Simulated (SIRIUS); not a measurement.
**Al: equation of state with PBE**

The system is Al.

```
Al
1.0
    -1.40632    1.88574    1.66382
     1.50253   -1.68376    1.55804
     2.60554    3.26620    0.29819
Al
2
Direct
  0.00633 0.00461 0.00702
  0.49367 0.49539 0.49298
```

This isn't the form of Al at room conditions, which is fcc.

```yaml
Program: SIRIUS 7.10.0
Task: equation of state
Functional: PBE
Potentials_or_basis: PseudoDojo 0.4.1 PBE standard (scalar relativistic)
Cutoff: 557 eV
Density_cutoff: 2229 eV
k_mesh: 10 × 10 × 7
Occupations: fermi-dirac, width 0.05 eV
Spin: no spin polarisation
```

```json
{
  "Equilibrium volume": "17.54 Å³/atom (rough: see the caveat)",
  "Bulk modulus at fixed shape and positions": "71 GPa (rough)"
}
```

Energy against volume, from the lowest point:
| volume (Å³/atom) | energy (meV/atom) |
| --- | --- |
| 14.165 | 170.64 |
| 14.466 | 129.28 |
| 14.767 | 93.73 |
| 15.069 | 63.48 |
| 15.370 | 38.06 |
| 15.672 | 17.04 |
| 15.973 | 0.00 |

All runs of the series together: 6.4 min on 1 thread of Arm Neoverse V1, with other jobs on the host.

Caveat: the minimum lies near or beyond the end of the volumes run; the cell was scaled at fixed shape and fractional positions, which overstates the stiffness of a crystal with free parameters, most of all of layers and chains.
